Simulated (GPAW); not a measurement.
# TiSi (Amm2) in GPAW: a series of runs

Runs on TiSi. Level: PBEsol. Tasks: single point.

Program: GPAW 26.7.0. These are calculated values, not measurements. Logs are shortened: lines on timing, memory, paths and dates and some standing lists are left out, and cuts for length are marked. The log counts tension as positive stress, the text compression.

**1. The structure**

It takes space group Amm2 (No. 38, orthorhombic). The conventional cell has a = 3.799 Å, b = 3.613 Å, c = 4.279 Å, α = 90.00°, β = 90.00°, γ = 90.00°. Around Ti (site symmetry mm2) lie 8 Si at 2.62 to 2.90 Å and 4 Ti at 2.80 Å. Si (site symmetry mm2) has 8 Ti at 2.62 to 2.90 Å and 4 Si at 2.80 Å as nearest neighbours.

The cell comes from a database or a generator and needn't be the stable form of this composition.

**2. Single point, PBEsol, 14.10 Å³/atom**

File run.py:

```python
from ase import Atoms
from ase.dft.bandgap import bandgap
from ase.io import write
from ase.units import GPa
from gpaw import GPAW, PW, setup_paths

setup_paths.insert(0, '.')

atoms = Atoms(['Ti', 'Si'],
              cell=[[3.798949, 0.0, 0.0],
                    [0.0, 1.806697, 2.05390176],
                    [0.0, -1.806697, 2.05390176]],
              scaled_positions=[[0.0, 0.044836, 0.044836],
                                [0.5, 0.556664, 0.556664]],
              pbc=True)

calc = GPAW(mode=PW(600),
            xc='PBEsol',
            kpts={'size': (7, 10, 10), 'gamma': True},
            occupations={'name': 'fermi-dirac', 'width': 0.05},
            nbands=18,
            convergence={'density': 1e-05, 'energy': 1e-05},
            maxiter=150,
            txt='gpaw.txt')
atoms.calc = calc
energy = atoms.get_potential_energy()
forces = atoms.get_forces()
stress = atoms.get_stress()
calc.write('gs.gpw')
write('result.traj', atoms)
print(f'Energy: {energy:.6f} eV')
print('Forces (eV/A):')
print(forces.round(4))
print('Stress (GPa):', (stress / GPa).round(3))
print('Fermi level:', round(calc.get_fermi_level(), 4), 'eV')
print(f'Gap: {bandgap(calc)[0]:.4f} eV, direct: {bandgap(calc, direct=True)[0]:.4f} eV')
```

Potentials or basis: PAW data sets generated in the run's folder for this functional, pw.

The run is started by

```console
> gpaw-setup -f PBEsol Si Ti
> OMP_NUM_THREADS=1 python run.py
```

gpaw.txt:

```text
__  _  _
 | _ |_)|_||  |
 |__||  | ||/\| - 26.7.0

Input parameters:
  mode=PW(ecut=600.0),
  convergence={'density': 1e-05, 'energy': 1e-05},
  kpts=MonkhorstPack(size=(7, 10, 10), gamma=True),
  maxiter=150,
  nbands=18,
  occupations=Occupations(name='fermi-dirac', width=0.05),
  xc=XC(name='PBEsol')

Diagonalizing LCAO Hamiltonian
Converting LCAO to pw mode

           Si

       Ti

Atoms  # Å, Bohr magnetons
|   | symbol |        x |         y |        z |    initial magnetic moments |
|---|--------|----------|-----------|----------|-----------------------------|
| 0 |     Ti | 0.000000 | -0.000000 | 0.184177 | ( 0.0000,  0.0000,  0.0000) |
| 1 |     Si | 1.899474 |  0.000000 | 2.286666 | ( 0.0000,  0.0000,  0.0000) |

Unit cell  # Å
| periodic |        x |         y |        z |  lengths |    angles |
|----------|----------|-----------|----------|----------|-----------|
|      yes | 3.798949 |  0.000000 | 0.000000 | 3.798949 | 82.672391 |
|      yes | 0.000000 |  1.806697 | 2.053902 | 2.735446 | 90.000000 |
|      yes | 0.000000 | -1.806697 | 2.053902 | 2.735446 | 90.000000 |

Number of symmetries: 4
Symmetry operations  # r_c * U_cc + t_c -> r_c
|   | kind |            matrix            |
|---|------|------------------------------|
| 0 |  E   |  1, 0, 0,  0, 1, 0,  0, 0, 1 |
| 1 |  σ   |  1, 0, 0,  0, 0, 1,  0, 1, 0 |
| 2 |  σ   | -1, 0, 0,  0, 1, 0,  0, 0, 1 |
| 3 |  C2  | -1, 0, 0,  0, 0, 1,  0, 1, 0 |

BZ-sampling:
  Number of BZ points: 700
  Number of IBZ points: 124

  Monkhorst-Pack size: [7, 10, 10]
  Monkhorst-Pack shift: [0.0, 0.05, 0.05]

K-points  # in reciprocal-cell coordinates
|     |                                coordinates |     weight |
|-----|--------------------------------------------|------------|
|   0 | (  0.00000000,   0.00000000,   0.00000000) | 0.00142857 |
|   1 | (  0.00000000,   0.10000000,  -0.10000000) | 0.00285714 |
|   2 | (  0.00000000,   0.10000000,   0.00000000) | 0.00571429 |
|   3 | (  0.00000000,   0.10000000,   0.10000000) | 0.00285714 |
|   4 | (  0.00000000,   0.20000000,  -0.20000000) | 0.00285714 |
|   5 | (  0.00000000,   0.20000000,  -0.10000000) | 0.00571429 |
|   6 | (  0.00000000,   0.20000000,   0.00000000) | 0.00571429 |
|   7 | (  0.00000000,   0.20000000,   0.10000000) | 0.00571429 |
|   8 | (  0.00000000,   0.20000000,   0.20000000) | 0.00285714 |
|   9 | (  0.00000000,   0.30000000,  -0.30000000) | 0.00285714 |
| ... |                                            |            |
| 123 | (  0.42857143,   0.50000000,   0.50000000) | 0.00285714 |

Plane wave coefficients: 957
Cutoff: 600.0 eV

Spin-components: 1 (collinear spins)
Bands:           18
Projectors:      11
Spin-degeneracy: 2
Datatype:        complex128

Parallelization:
  kpt:    1
  domain: 1
  band:   1

Density:
  Valence electrons: 16.0
  Components: 1
  Grid points: [24 16 16]
  Charge: 0.0  # |e|

Potential:
  Grid points: [24 16 16]

species:
  Ti:
    name:    Titanium
    Z:       22.0
    valence: 12
    core:    10
    charge:  0.0  # [|e|]
    compensation charges:
      type: gauss
      rc: 0.38  # [Å]
      lmax: 2
    cutoffs:
      filter: 2.23  # [Å]
      core: 1.02  # [Å]
    projectors
    | kind |    occ | energy [eV] | rcut [Å] |
    |------|--------|-------------|----------|
    |   3s |  2.000 |     -62.441 |    1.270 |
    |   4s |  2.000 |      -4.477 |    1.270 |
    |   3p |  6.000 |     -38.776 |    1.058 |
    |   4p |  0.000 |      -1.449 |    1.058 |
    |   3d |  2.000 |      -4.275 |    1.058 |
    |    d |        |      22.937 |    1.058 |

    Using partial waves for Ti as LCAO basis

  Si:
    name:    Silicon
    Z:       14.0
    valence: 4
    core:    10
    charge:  0.0  # [|e|]
    compensation charges:
      type: gauss
      rc: 0.33  # [Å]
      lmax: 2
    cutoffs:
      filter: 1.86  # [Å]
      core: 2.06  # [Å]
    projectors
    | kind |    occ | energy [eV] | rcut [Å] |
    |------|--------|-------------|----------|
    |   3s |  2.000 |     -10.768 |    1.058 |
    |   3p |  2.000 |      -4.057 |    1.058 |
    |    s |        |      16.444 |    1.058 |
    |    p |        |      23.155 |    1.058 |
    |    d |        |       0.000 |    1.058 |

    Using partial waves for Si as LCAO basis

Reference energy: -31069.444358  # eV

eigensolver:
  PPCG
  Converge bands: occupied
  niter=2

density mixing:
  MSR1-Mixer
  Pratt-step length: 0.05
  Maximum mixing coefficient: 0.75
  Old densities: 10
  SVD Regularization: 0.005
  Good broyden scale: 1.0
  Trust region scale: 1.0
  Backstep threshold: 4.0
  History deletion threshold: 6.0
  Fourier metric: weight=20.0, sigma=0.015

occupation numbers:
  Fermi-Dirac:
    width: 0.0500  # eV

poisson solver:
  ecut: 4800.0  # eV

xc functional:
  name: PBEsol with 2 nearest neighbor stencil

convergence criteria:
- Maximum integral of absolute [dens]ity change: 1e-05 electrons / valence electron
- Maximum [total energy] change in last 3 cyles: 1e-05 eV / valence electron
- Maximum integral of absolute [eigenst]ate change: 4e-08 eV^2 / valence electron
maximum number of iterations: 150

SCF iterations
|iter     | |      energy | eigst |  dens |
|---------|-|-------------|-------|-------|
|iter:   1| |  -14.293543 | +0.25 |       |
|iter:   2| |  -14.263327 | -2.74 | -1.24 |
|iter:   3| |  -14.139537 | -1.89 | -1.27 |
|iter:   4| |  -14.145378 | -2.90 | -1.84 |
|iter:   5| |  -14.140942 | -3.48 | -2.11 |
|iter:   6| |  -14.141410 | -4.35 | -2.42 |
|iter:   7| |  -14.141414 | -6.59 | -3.60 |
|iter:   8| |  -14.141415c| -7.50c| -4.02 |
|iter:   9| |  -14.141415c| -7.86c| -4.89 |
|iter:  10| |  -14.141415c| -8.87c| -5.92c|

Converged in 10 steps
Energy contributions relative to reference atoms: (reference = -31069.444358)

Energy contributions:
  Kinetic:          13.896629
  Coulomb:         -10.918257
  Zero:             -0.036218
  External:          0.000000
  Xc:              -17.079084
  Entropy:          -0.008969
  Spinorbit:         0.000000
  ----------------------------
  Free energy:     -14.145899
  Extrapolated:    -14.141415

dipole moment: (-12.089629, -0.000000, -10.549024)  # |e|*Ang

Fermi level: 10.249
Eigenvalues  # (at kpt = [0.000, 0.000, 0.000])
| band index |      eig [eV] | occ [0-2] |
|------------|---------------|-----------|
|          0 |       -46.137 |     2.000 |
|          1 |       -22.678 |     2.000 |
|          2 |       -22.206 |     2.000 |
|          3 |       -22.088 |     2.000 |
|          4 |        -1.751 |     2.000 |
|          5 |         7.668 |     2.000 |
[... 8 lines left out ...]
|         14 |        18.682 |     0.000 |
|         15 |        23.171 |     0.000 |
|        ... |               |           |
|         17 |        27.396 |     0.000 |

No gap
No difference between direct/indirect transitions

Forces  # eV/Ang
|       x |        y |        z |
|---------|----------|----------|
| 0.00000 | -0.00000 |  0.07032 |  # Ti   0
| 0.00000 |  0.00000 | -0.07030 |  # Si   1

Stress tensor  # eV/Ang^3
|         x |        y |         z |
|-----------|----------|-----------|
| -0.003871 | 0.000000 |  0.000000 |
|  0.000000 | 0.002264 |  0.000000 |
|  0.000000 | 0.000000 | -0.005747 |

# Writing to gs.gpw (mode='')
```

Wall time 18 s (1 thread of Intel Xeon 6975P-C (Granite Rapids), shared host); peak memory 0.18 GiB.

What came out:

```
Free energy            : -14.1459 eV
Pressure               : 0.4 GPa
Largest force          : 0.070 eV/Å
Band gap on the k mesh : none (metal or under the smearing width)
```

Caveat: the density grid can change from cell to cell, which puts small steps into energies and stress.

**3. Single point, PBEsol, 14.39 Å³/atom**

Edit run.py of step 2 so:

```diff
@@ -10,4 +10,4 @@
               cell=[[3.798949, 0.0, 0.0],
-                    [0.0, 1.806697, 2.05390176],
-                    [0.0, -1.806697, 2.05390176]],
+                    [0.0, 1.806697, 2.09669138],
+                    [0.0, -1.806697, 2.09669138]],
               scaled_positions=[[0.0, 0.044836, 0.044836],
```

Potentials or basis: PAW data sets generated in the run's folder for this functional, pw.

The run is started by

```console
> gpaw-setup -f PBEsol Si Ti
> OMP_NUM_THREADS=1 python run.py
```

Run time: 18 s. Hardware: 1 thread of Intel Xeon 6975P-C (Granite Rapids), shared host; peak memory 0.19 GiB.

Results (log left out):

```yaml
Free_energy: -14.1459 eV
Pressure: -2.0 GPa
Largest_force: 0.055 eV/Å
Band_gap_on_the_k_mesh: none (metal or under the smearing width)
```

Caveat: the density grid can change from cell to cell, which puts small steps into energies and stress.
